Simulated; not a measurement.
## Stress against strain in Ga

```yaml
crystal:
  lattice:
    - [1.45000, -4.06500, 0.00000]
    - [1.45000, 4.06500, 0.00000]
    - [0.00000, 0.00000, 3.17000]
  atoms:
    - { symbol: Ga, position: [0.86700, 0.13300, 0.25000] }
    - { symbol: Ga, position: [0.13300, 0.86700, 0.75000] }
```

Atoms are numbered in the order listed.

Conventional cell: a = 2.900 Å, b = 8.130 Å, c = 3.170 Å, α = 90.00°, β = 90.00°, γ = 90.00°. Around Ga (atom 1) lie 8 Ga at 2.68 to 2.90 Å.

The structure is an experimental refinement, used without relaxation.

The calculation used an electronic-structure code, DFT, PBE, all-electron LAPW, scalar-relativistic.

Numerical set-up: a Γ-centred 12×12×10 k mesh, Fermi–Dirac smearing of 0.08 eV, basis error target 1 meV/atom, no spin polarisation.

The strain is applied along the Cartesian axes of the cell as listed (the other components stay zero). Fractional coordinates are held (clamped ions).

σ is the change of stress from the unstrained cell, whose pressure is 1.65 GPa (positive in compression); in σ tension is positive, so slopes are stress–strain coefficients at that pressure. In a metal the k mesh adds noise.

Only quantities that a quadratic follows smoothly over the whole series are listed; rougher ones are left out.

```tsv
εxx = εyy	σzz (GPa)	σxx (GPa)
-0.0300	-3.80	-3.66
-0.0200	-2.51	-2.23
-0.0100	-1.18	-1.05
0.0000	0.00	0.00
0.0100	0.95	0.98
0.0300	2.92	2.29
```

(1) Fit the series and read off the stiffness at zero strain.

(2) One run, at εxx = εyy = 0.0200, is withheld. Predict its row.

Results:

(1) Least-squares fits y = p0 + p1 x + p2 x² to the rows give σzz (GPa): p1 = 112, p2 = -440; σxx (GPa): p1 = 99.1, p2 = -790. So C13 + C23 = 112 GPa and C11 + C12 = 99 GPa, for these axes.

(2) The fits give 2.01, 1.70; the run gave 1.89, 1.75.

Run times: 7 timed runs behind this (inputs of 2 atoms) took 36 to 50 s of wall time each (median 43 s), on one thread of Intel Xeon Platinum 8375C (Ice Lake) or Intel Xeon Platinum 8488C (Sapphire Rapids), where recorded. Launch command of the longest: `dft run input.yaml --threads 1 --pin off --max-ram 3072MiB --backend cpu --events-out ev --progress --plain --runs-dir out`. Some hosts were shared with other jobs. The program was a development build.
